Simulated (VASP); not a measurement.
# Al2O3 (Corundum) (R-3c) in VASP: further runs

The runs below take Al2O3 (Corundum) through single point, with LDA.

Everything below comes from runs of VASP 6.6.1. Logs are shortened: lines on timing, memory, paths and dates and some standing lists are left out, and cuts for length are marked.

### Step 1. The structure

It takes space group R-3c (No. 167, trigonal). Conventional cell: a = 4.760 Å, b = 4.760 Å, c = 12.996 Å, α = 90.00°, β = 90.00°, γ = 120.00°. Al (site symmetry 3) has 6 O at 1.85 to 1.97 Å as nearest neighbours. O (site symmetry 2) is surrounded by 4 Al at 1.85 to 1.97 Å.

### Step 2. Single point, LDA

INCAR

```
SYSTEM = Al2O3
  PREC = Accurate
  ENCUT = 280
  EDIFF = 1E-7
  ISMEAR = 0
  SIGMA = 0.05
  LREAL = .False.
  LASPH = .True.
  NELM = 100
  ALGO = Normal
  ISIF = 2
  LWAVE = .False.
  LCHARG = .False.
  GGA = CA
  NBANDS = 35
  ADDGRID = .False.
```

KPOINTS

```
Automatic mesh
0
Gamma
  6 6 6
  0 0 0
```

POSCAR

```
Al2O3
1.0
    2.3802500000      1.3742379782      4.3318666667
   -2.3802500000      1.3742379782      4.3318666667
    0.0000000000     -2.7484759565      4.3318666667
Al O
4 6
Direct
    0.8521600000      0.8521600000      0.8521600000
    0.6478400000      0.6478400000      0.6478400000
    0.1478400000      0.1478400000      0.1478400000
    0.3521600000      0.3521600000      0.3521600000
    0.0566800000      0.7500000000      0.4433200000
    0.7500000000      0.4433200000      0.0566800000
    0.4433200000      0.0566800000      0.7500000000
    0.9433200000      0.2500000000      0.5566800000
    0.2500000000      0.5566800000      0.9433200000
    0.5566800000      0.9433200000      0.2500000000
```

Potentials or basis: VASP PAW LDA potentials, release 64 (Al, O).

The run is started by

```console
$ cat potpaw_LDA.64/Al/POTCAR potpaw_LDA.64/O/POTCAR > POTCAR
$ mpirun -np 1 vasp_std > vasp.out
```

OUTCAR:

```text
SYSTEM = Al2O3
   PREC = Accurate
   ENCUT = 280
   EDIFF = 1E-7
   ISMEAR = 0
   LREAL = .False.
   LASPH = .True.
   NELM = 100
   ISIF = 2
   GGA = CA

 Found     32 irreducible k-points:

 Following reciprocal coordinates:
            Coordinates               Weight
  0.000000  0.000000  0.000000      1.000000
  0.166667  0.000000  0.000000      6.000000
  0.333333 -0.000000 -0.000000      6.000000
  0.500000 -0.000000 -0.000000      3.000000
  0.166667  0.166667  0.000000      6.000000
  0.333333  0.166667 -0.000000     12.000000
   k-points           NKPTS =     32   k-points in BZ     NKDIM =     32   number of bands    NBANDS=     35
   number of dos      NEDOS =    301   number of ions     NIONS =     10
   total plane-waves  NPLWV =  21952
   dimension x,y,z NGX =    28 NGY =   28 NGZ =   28
   dimension x,y,z NGXF=    56 NGYF=   56 NGZF=   56
   ions per type =               4   6
   NGX,Y,Z   is equivalent  to a cutoff of   9.07,  9.07,  9.07 a.u.
   NGXF,Y,Z  is equivalent  to a cutoff of  18.15, 18.15, 18.15 a.u.
 SYSTEM =  Al2O3
   PREC   = accura    normal or accurate (medium, high low for compatibility)
   ISTART =      0    job   : 0-new  1-cont  2-samecut
   ICHARG =      2    charge: 1-file 2-atom 10-const
   ISPIN  =      1    spin polarized calculation?
   LNONCOLLINEAR =      F non collinear calculations
   LSORBIT =      F    spin-orbit coupling
   LASPH  =      T    aspherical Exc in radial PAW
   ENCUT  =  280.0 eV  20.58 Ry    4.54 a.u.   7.00  7.00  7.00*2*pi/ulx,y,z
   NELM   =    100;   NELMIN=  2; NELMDL= -5     # of ELM steps
   EDIFF  = 0.1E-06   stopping-criterion for ELM
   LREAL  =      F    real-space projection
   EDIFFG = 0.1E-05   stopping-criterion for IOM
   NSW    =      0    number of steps for IOM
   IBRION =     -1    ionic relax: 0-MD 1-quasi-New 2-CG
   NFREE  =      0    steps in history (QN), initial steepest desc. (CG)
   ISIF   =      2    stress and relaxation
   ISYM   =      2    0-nonsym 1-usesym 2-fastsym
   POTIM  = 0.5000    time-step for ionic-motion
   TEBEG  =    0.0;   TEEND  =   0.0 temperature during run
   PSTRESS=    0.0 pullay stress
   NELECT =      48.0000    total number of electrons
   NUPDOWN=      -1.0000    fix difference up-down
   EMIN   =  10.00;   EMAX   =-10.00  energy-range for DOS
   EFERMI =   0.00;   METHOD = LEGACY
   ISMEAR =     0;   SIGMA  =   0.05  broadening in eV -4-tet -1-fermi 0-gaus
   EFERMI_NEDOS =   21; number of points for ismear=-14 and -15
   IALGO  =     38    algorithm
   IMIX   =      4    mixing-type and parameters
     AMIX     =   0.40;   BMIX     =  1.00
     AMIX_MAG =   1.60;   BMIX_MAG =  1.00
  volume/ion in A,a.u.               =       8.50        57.37
  Fermi-wavevector in a.u.,A,eV,Ry     =   1.353064  2.556920 24.909299  1.830782
  Thomas-Fermi vector in A             =   2.480350
   LORBIT       =      0    0 simple, 1 ext, 2 COOP (PROOUT), +10 PAW based schemes
   GGA     = CA    functional components
   LHFCALC =     F    Hartree Fock is set to
   AEXX    =    0.0000 exact exchange contribution
   IVDW    =     0    specifies the selected vdW correction
   LEPSILON=     F    determine dielectric tensor
   LRPA    =     F    only Hartree local field effects (RPA)
 non-spin polarized calculation
 Gauss-broadening in eV      SIGMA  =   0.05
  energy-cutoff  :      280.00
  volume of cell :       85.02
 maximum number of plane-waves:       927
   NGX = 13   NGY = 13   NGZ = 13

 number of electron      48.0000068 magnetization

 Free energy of the ion-electron system (eV)
  ---------------------------------------------------
  ext. energy  EPLUGINS =         0.00000000
  ---------------------------------------------------
  free energy    TOTEN  =       -84.12804339 eV

  energy without entropy =      -84.12804339  energy(sigma->0) =      -84.12804339

 E-fermi :   5.9867     XC(G=0): -12.1676

 val. band max:        5.7451703887   @ k =   0.0000   0.0000   0.0000
 cond. band min:      11.8275413052   @ k =   0.0000   0.0000   0.0000
 fundamental gap:      6.0823709165
 Fermi energy:         5.9866808280

 k-point     1 :       0.0000    0.0000    0.0000
  band No.  band energies     occupation
      1     -13.3883      2.00000
      2     -10.9917      2.00000
      3     -10.7264      2.00000
      4     -10.7264      2.00000
      5     -10.4076      2.00000
      6     -10.4076      2.00000
[... 27 lines left out ...]
     34      19.3419      0.00000
     35      20.3783      0.00000

 k-point     2 :       0.1667    0.0000    0.0000
  band No.  band energies     occupation
      1     -13.2368      2.00000
      2     -11.0811      2.00000
      3     -10.8031      2.00000
      4     -10.7525      2.00000
      5     -10.4726      2.00000
      6     -10.4079      2.00000
[... 27 lines left out ...]
     34      18.7092      0.00000
     35      20.0706      0.00000

 k-point     3 :       0.3333   -0.0000   -0.0000
  band No.  band energies     occupation
      1     -12.8228      2.00000
      2     -11.5521      2.00000
      3     -10.7783      2.00000
      4     -10.7400      2.00000
      5     -10.6131      2.00000
      6     -10.4661      2.00000
[... 27 lines left out ...]
     34      19.1795      0.00000
     35      19.2215      0.00000

 k-point     4 :       0.5000   -0.0000   -0.0000
  band No.  band energies     occupation
      1     -12.2150      2.00000
      2     -12.2150      2.00000
      3     -10.7362      2.00000
      4     -10.7362      2.00000
      5     -10.6004      2.00000
      6     -10.6004      2.00000
[... 27 lines left out ...]
     34      18.4582      0.00000
     35      18.8312      0.00000

 k-point     5 :       0.1667    0.1667    0.0000
  band No.  band energies     occupation
      1     -13.1992      2.00000
      2     -11.0885      2.00000
      3     -10.8462      2.00000
      4     -10.7457      2.00000
      5     -10.5379      2.00000
      6     -10.3865      2.00000
[... 27 lines left out ...]
     34      18.9569      0.00000
     35      19.8662      0.00000

 k-point     6 :       0.3333    0.1667   -0.0000
  band No.  band energies     occupation
      1     -12.8859      2.00000
      2     -11.3344      2.00000
      3     -10.9126      2.00000
      4     -10.7596      2.00000
      5     -10.7313      2.00000
      6     -10.3744      2.00000
[... 27 lines left out ...]
     34      19.0109      0.00000
     35      19.4565      0.00000

 [... further k-points ...]
[... 5 lines left out ...]
  --------------------------------------------------------------------------------------
  -------------------------------------------------------------------------------------
  Total      -40.1852417    -40.1852417    -40.7281942      0.0000000      0.0000000     -0.0000000
  in kB     -757.2971377   -757.2971377   -767.5291623      0.0000000      0.0000000     -0.0000000
  external PRESSURE =    -760.7078126 kB  Pullay stress =       0.0000000 kB

 VOLUME and BASIS-vectors are now :
 -----------------------------------------------------------------------------
  energy-cutoff  :      280.00
  volume of cell :       85.02
      direct lattice vectors                 reciprocal lattice vectors
     2.380250000  1.374237978  4.331866667     0.210061968  0.121279334  0.076949121
    -2.380250000  1.374237978  4.331866667    -0.210061968  0.121279334  0.076949121
     0.000000000 -2.748475957  4.331866667     0.000000000 -0.242558668  0.076949121

 POSITION                                       TOTAL-FORCE (eV/Angst)
 -----------------------------------------------------------------------------------
      0.00000     -0.00000     11.07433        -0.000000      0.000000     -0.010733
      0.00000     -0.00000      8.41907        -0.000000     -0.000000      0.010733
      0.00000     -0.00000      1.92127        -0.000000     -0.000000      0.010733
      0.00000     -0.00000      4.57653        -0.000000      0.000000     -0.010733
     -1.65027     -0.10988      5.41483        -0.003481     -0.006029     -0.000000
      0.72998      1.48412      5.41483        -0.003481      0.006029     -0.000000
      0.92030     -1.37424      5.41483         0.006961      0.000000     -0.000000
      1.65027      0.10988      7.58077         0.003481      0.006029     -0.000000
     -0.72998     -1.48412      7.58077         0.003481     -0.006029     -0.000000
     -0.92030      1.37424      7.58077        -0.006961      0.000000     -0.000000
 -----------------------------------------------------------------------------------
    total drift:                               -0.000000      0.000000     -0.000000

  FREE ENERGIE OF THE ION-ELECTRON SYSTEM (eV)
  ---------------------------------------------------
  free  energy   TOTEN  =       -84.1280433871 eV

  energy  without entropy=      -84.1280433871  energy(sigma->0) =      -84.12804339
```

Wall time 19 s (1 thread of Intel Xeon 6975P-C (Granite Rapids), shared host); peak memory 0.14 GiB.

The run converged, but a check on its numbers failed (symmetry, net force, bounds or a known fault of this set-up), so they aren't taken as properties of the crystal.

Caveat: the cutoff lies under the usual one of these potentials, so the numbers hold a large basis-set error; the pressure on the cell as given is tens of GPa.

### Step 3. Single point, LDA

INCAR: that of step 2 with these lines changed.

```diff
@@ -2,3 +2,3 @@
   PREC = Accurate
-  ENCUT = 280
+  ENCUT = 460
   EDIFF = 1E-7
```

KPOINTS

```
Automatic mesh
0
Gamma
  5 5 5
  0 0 0
```

POSCAR is that of step 2.

Potentials or basis: VASP PAW LDA potentials, release 64 (Al, O).

The run is started by

```console
$ cat potpaw_LDA.64/Al/POTCAR potpaw_LDA.64/O/POTCAR > POTCAR
$ mpirun -np 1 vasp_std > vasp.out
```

It took 20 s on 1 thread of Intel Xeon 6975P-C (Granite Rapids), shared host; peak memory 0.18 GiB.

The run converged, but some of its settings lie outside the range that counts as converged, so its numbers aren't taken as properties of the crystal.

Results:

```
Free energy            : -83.1108 eV
Pressure               : -5.3 GPa
Largest force          : 0.122 eV/Å
Band gap on the k mesh : 6.17 eV, direct
```

Caveat: the cutoff is under 1.25 times the usual one of these potentials, so pressure, stress and relaxed cells hold a basis-set (Pulay) error.

### Step 4. Single point, LDA

INCAR: that of step 3 with these lines changed.

```diff
@@ -2,3 +2,3 @@
   PREC = Accurate
-  ENCUT = 460
+  ENCUT = 900
   EDIFF = 1E-7
```

KPOINTS

```
Automatic mesh
0
Gamma
  4 4 4
  0 0 0
```

POSCAR is that of step 3.

The run is started by

```console
$ cat potpaw_LDA.64/Al/POTCAR potpaw_LDA.64/O/POTCAR > POTCAR
$ mpirun -np 1 vasp_std > vasp.out
```

It took 42 s on 1 thread of Intel Xeon 6975P-C (Granite Rapids), shared host; peak memory 0.28 GiB.

The run converged, but some of its settings lie outside the range that counts as converged, so its numbers aren't taken as properties of the crystal.

What came out:

* Free energy: -83.1472 eV
* Pressure: -4.5 GPa
* Largest force: 0.128 eV/Å
* Band gap on the k mesh: 6.17 eV, direct

### Step 5. Single point, LDA

INCAR: that of step 4 with these lines changed.

```diff
@@ -2,5 +2,5 @@
   PREC = Accurate
-  ENCUT = 900
+  ENCUT = 460
   EDIFF = 1E-7
-  ISMEAR = 0
+  ISMEAR = -5
   SIGMA = 0.05
```

KPOINTS

```
Automatic mesh
0
Gamma
  6 6 6
  0 0 0
```

POSCAR is that of step 4.

The run is started by

```console
$ cat potpaw_LDA.64/Al/POTCAR potpaw_LDA.64/O/POTCAR > POTCAR
$ mpirun -np 1 vasp_std > vasp.out
```

It took 31 s on 1 thread of Intel Xeon 6975P-C (Granite Rapids), shared host; peak memory 0.19 GiB.

The run converged, but some of its settings lie outside the range that counts as converged, so its numbers aren't taken as properties of the crystal.

Results:

| Property | Result |
| --- | --- |
| Free energy | -83.1107 eV |
| Pressure | -5.3 GPa |
| Largest force | 0.122 eV/Å |
| Band gap on the k mesh | 6.17 eV, direct |

Caveat: the cutoff is under 1.25 times the usual one of these potentials, so pressure, stress and relaxed cells hold a basis-set (Pulay) error.

### Step 6. Single point, LDA

INCAR: that of step 5 with these lines changed.

```diff
@@ -1,6 +1,6 @@
 SYSTEM = Al2O3
-  PREC = Accurate
-  ENCUT = 460
+  PREC = Normal
+  ENCUT = 520
   EDIFF = 1E-7
-  ISMEAR = -5
+  ISMEAR = 0
   SIGMA = 0.05
```

KPOINTS is that of step 5.

POSCAR is that of step 5.

Potentials or basis: VASP PAW LDA potentials, release 64 (Al, O).

The run is started by

```console
$ cat potpaw_LDA.64/Al/POTCAR potpaw_LDA.64/O/POTCAR > POTCAR
$ mpirun -np 1 vasp_std > vasp.out
```

Run time: 29 s. Hardware: 1 thread of Intel Xeon 6975P-C (Granite Rapids), shared host; peak memory 0.18 GiB.

These settings aren't checked as converged: the numbers below hold their error.

Results:

```
Free energy            : -83.0835 eV
Pressure               : -4.5 GPa
Largest force          : 0.124 eV/Å
Band gap on the k mesh : 6.17 eV, direct
```

### Step 7. The reference run

An earlier run on the cell as given: functional PBE; potentials or basis VASP PAW PBE potentials, release 64 (Al, O); cutoff 520 eV; k mesh 7 × 7 × 7; occupations fermi-dirac, width 0.05 eV; no spin polarisation.

- Pressure: 7.2 GPa
- Largest force: 0.027 eV/Å
- Band gap on the k mesh: 6.22 eV, direct
